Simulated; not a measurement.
# MoSe2 (R3m): notebook, part 2 of 2

Earlier steps stand in the parts before.

### Step 5. Single point, LDA+U, collinear spin, ferrimagnetic start (another cell of the same crystal, with 6 atoms)

Input file input.yaml:

```yaml
crystal:
  lattice:
    - [0.0, 1.9006377, 12.92799674]
    - [-3.29200106, 0.0, 0.0]
    - [0.0, -1.9006377, 6.46399837]
  atoms:
    - { symbol: Mo, position: [0.6667, 0.0, 0.6667], spin: 1.0 }
    - { symbol: Mo, position: [0.1667, 0.5, 0.6667], spin: -0.5 }
    - { symbol: Se, position: [0.2503666667, 0.0, 0.2503666667] }
    - { symbol: Se, position: [0.7503666667, 0.5, 0.2503666667] }
    - { symbol: Se, position: [0.4167, 0.0, 0.4167] }
    - { symbol: Se, position: [0.9167, 0.5, 0.4167] }
hamiltonian:
  xc: lda
  pseudopotentials: { kind: paw }
  hubbard: { sites: [{ species: Mo, l: d, u_eff: 2.0 }] }
magnetization:
  spin_polarized: true
kpoints:
  mp_grid: { grid: [4, 6, 7] }
scf:
  occupations: { method: gaussian, width: 0.05 }
output:
  forces: true
  stress: true
  eigenvalues: true
```

Potentials or basis: built-in PAW.

Command:

```console
> dft run input.yaml --threads 2 --pin off --max-ram 5632MiB --backend cpu --events-out ev --progress --plain --runs-dir out
```

Output:

```text
Warning: RAYON_NUM_THREADS=2 ignored (pool sized by the plan → 2); use --threads N
basis.fft_grid_basis auto: the FFT boxes are laid along the combinations [[1, 0, -2], [0, 1, 0], [0, 0, 1]] of the cell's own vectors, 5.702, 3.292 and 6.738 Å long. The dense box has 40×24×48 points. Along the cell's own vectors, as sized, it would have 90×24×48, 2.25 times as many. basis.fft_grid_basis: typed keeps the cell's own vectors: state it where this run's energies or levels are differenced outside the engine with another run's, or held beside a run that keeps those vectors.
[... 98 lines left out ...]
  k-point 2 ↑: bands = ["-48.8987", "-48.8932", "-35.8484", "-35.8483", "-35.8473", "-35.8472", "-35.8468", "-35.8458", "-35.8456", "-35.8447", "-35.8101", "-35.8099", "-35.8099", "-35.8098", "-35.8082", "-35.8079", "-35.8074", "-35.8072", "-35.7928", "-35.7925", "-35.7889", "-35.7883", "-23.1343", "-23.1171", "-23.1026", "-23.0722", "-23.0003", "-22.9862", "-2.0912", "-1.8804", "-1.4453", "-1.0104", "6.4056", "6.9937", "7.5857", "8.0406", "8.1188", "8.1776", "9.2028", "9.6082", "9.8211", "10.2081", "10.2519", "10.5702", "10.7126", "11.1318", "13.3233", "13.9497", "14.0130", "14.0778", "14.2702", "15.0451", "15.4861", "15.5115", "18.9943", "19.5509", "19.6023"]
  k-point 59 ↓: bands = ["-48.8838", "-48.8838", "-35.8483", "-35.8483", "-35.8468", "-35.8468", "-35.8442", "-35.8442", "-35.8431", "-35.8431", "-35.8107", "-35.8107", "-35.8103", "-35.8103", "-35.8083", "-35.8083", "-35.8076", "-35.8076", "-35.7916", "-35.7916", "-35.7875", "-35.7875", "-23.2331", "-23.2331", "-23.0774", "-23.0774", "-23.0331", "-23.0331", "-0.9510", "-0.9510", "-0.7727", "-0.7727", "5.9730", "5.9730", "6.7226", "6.7226", "7.8495", "7.8495", "8.6818", "8.6818", "9.6570", "9.6570", "10.2581", "10.2581", "11.1663", "11.1663", "13.5490", "13.5490", "14.0015", "14.0015", "15.1864", "15.1864", "15.9099", "15.9099", "18.0558", "18.0558", "19.1625"]
Occupation matrices written to <dir>
```

It took 68 s on 2 threads of AMD EPYC 9R45 (Zen 5), shared host; peak memory 1.2 GiB.

Results:

| Quantity | Value |
| --- | --- |
| Free energy | -31218.0908 eV |
| Pressure | 0.2 GPa |
| Largest force | 0.584 eV/Å |
| Band gap on the k mesh | 0.92 eV |
| Net moment | 0.00 μB per cell |
| Absolute moment | 0.00 μB per cell |

Forces on the atoms (eV/Å):
```
Mo   0.000  0.001  0.108
Mo   0.000  0.001  0.108
Se   0.000 -0.001 -0.584
Se   0.000 -0.001 -0.584
Se   0.000  0.000  0.477
Se   0.000  0.000  0.477
```

Stress tensor (GPa, compression positive):
```
-1.44  0.00  0.00
 0.00 -1.46  0.00
 0.00  0.00  3.36
```

Levels at points of the mesh, in eV from the valence-band top:
Spin up:
```csv
k point,band 42,band 43,band 44,band 45,band 46,band 47,band 48,band 49,band 50,band 51
"(0.00, 0.00, 0.00)",-1.67,-1.24,-1.06,-1.04,-0.71,1.46,1.97,2.53,2.53,2.98
"(0.00, -0.50, 0.00)",-3.28,-1.91,-1.91,-0.88,-0.88,1.19,1.19,1.93,1.93,2.58
"(-0.50, 0.00, 0.00)",-2.02,-1.58,-1.58,-1.09,-1.09,1.43,1.43,1.92,1.92,2.69
"(-0.50, -0.50, 0.00)",-1.89,-1.23,-1.23,-1.04,-1.04,1.51,1.51,1.83,1.83,3.57
```
Spin down:
```tsv
k point	band 43	band 44	band 45	band 46	band 47	band 48	band 49	band 50
(0.00, 0.00, 0.00)	-1.24	-1.06	-1.04	-0.71	1.46	1.97	2.53	2.53
(0.00, -0.50, 0.00)	-1.91	-1.91	-0.88	-0.88	1.19	1.19	1.93	1.93
(-0.50, 0.00, 0.00)	-1.58	-1.58	-1.09	-1.09	1.43	1.43	1.92	1.92
(-0.50, -0.50, 0.00)	-1.23	-1.23	-1.04	-1.04	1.51	1.51	1.83	1.83
```

Eigenvalues of the final occupation matrices:
| site | spin | trace | eigenvalues |
| --- | --- | --- | --- |
| site 1 | 1 | 2.66 | 0.49 0.49 0.54 0.54 0.59 |
| site 1 | 2 | 2.66 | 0.49 0.49 0.54 0.54 0.59 |
| site 2 | 1 | 2.66 | 0.49 0.49 0.54 0.54 0.59 |
| site 2 | 2 | 2.66 | 0.49 0.49 0.54 0.54 0.59 |

Caveat: the magnetic or orbital state may not be the lowest; odd divisions of the mesh miss points on the zone boundary, where band edges often lie, so the gap on the mesh can be too wide; the PAW data sets come from PBE, with cores solved anew for the run's functional, which leaves a small shift of forces and pressure; the starting moments weren't kept. The state reached can hang on the start; a lower one may exist.

### Step 6. Summary

| spin | U | gap on the mesh (eV) | pressure (GPa) | moment (μB) | largest force (eV/Å) |
| --- | --- | --- | --- | --- | --- |
| collinear, ferrimagnetic start | Mo d U = 6 eV | 0.87 | 5.3 | 0.00 | 1.06 |
| collinear, antiferromagnetic start | Mo d U = 2 eV | 0.92 | 0.2 | 0.00 | 0.58 |
| collinear, ferrimagnetic start | Mo d U = 2 eV | 0.92 | 0.2 | 0.00 | 0.58 |

Alike in all rows: task single point; level LDA+U; potentials or basis built-in PAW; cell another cell of the same crystal, with 6 atoms; k mesh 4 × 6 × 7; cutoff (eV) 420; smearing gaussian 0.05 eV.

Caveats: the magnetic or orbital state may not be the lowest; odd divisions of the mesh miss points on the zone boundary, where band edges often lie, so the gap on the mesh can be too wide; the PAW data sets come from PBE, with cores solved anew for the run's functional, which leaves a small shift of forces and pressure; the starting moments weren't kept (some runs); forces of over 1 eV/Å show positions far from the minimum, so gaps and moduli don't describe the material at rest (some runs).

Absolute energies hang on the potentials; compare differences alone.
